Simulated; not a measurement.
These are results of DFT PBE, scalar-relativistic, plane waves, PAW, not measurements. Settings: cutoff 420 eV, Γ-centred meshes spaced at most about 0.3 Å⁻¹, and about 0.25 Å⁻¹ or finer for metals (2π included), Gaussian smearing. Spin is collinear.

All energies are static (0 K, no zero-point motion).

Question: Which of these relaxed structures of MnPt is the lowest in energy?
A.
(parallel moments up to 3.7 μB)
```xyz
2
Lattice="1.4300 0.8256 4.2817 -1.4300 0.8256 4.2817 0.0000 -1.6512 4.2817" Properties=species:S:1:pos:R:3 pbc="T T T"
Mn    0.0000    0.0000    0.0000
Pt    0.0000    0.0000    6.4226
```

B.
(parallel moments up to 3.9 μB)
```xyz
2
Lattice="3.1241 0.0000 0.0000 0.0000 3.1241 0.0000 0.0000 0.0000 3.1241" Properties=species:S:1:pos:R:3 pbc="T T T"
Mn    0.0000    0.0000    0.0000
Pt    1.5621    1.5621    1.5621
```

C.
(parallel moments up to 3.9 μB)
```xyz
2
Lattice="2.9367 0.0000 0.0000 0.0000 2.9367 0.0000 0.0000 0.0000 3.5088" Properties=species:S:1:pos:R:3 pbc="T T T"
Mn    0.0000    0.0000    0.0000
Pt    1.4684    1.4684    1.7544
```

Answer: C. The next of these, B, lies 27 meV/atom higher. Forms: C tetragonally distorted caesium chloride type, P4/mmm; B caesium chloride type, Pm-3m; A CuPt (L1_1) type, R-3m. Counting all near atoms (those within 1.25 times the shortest distance at each site; a plus sign parts nearer from farther groups): C has Mn 12, Pt 12; B has Mn 8+6, Pt 8+6; A has Mn 12, Pt 12. Origin: A and B, invented; C, reached from a cell as deposited in COD, among other starts. Shaken at random and relaxed again, C came back.

The k mesh leaves some 4 meV/atom of noise in the energy of each metallic cell. Spin–orbit coupling, which can matter for Pt, is left out. Another magnetic order may lie lower. Cells without such a test can be saddle points. Some structure types and database cells were kept out of the candidates from the start, so a known form may be missing.
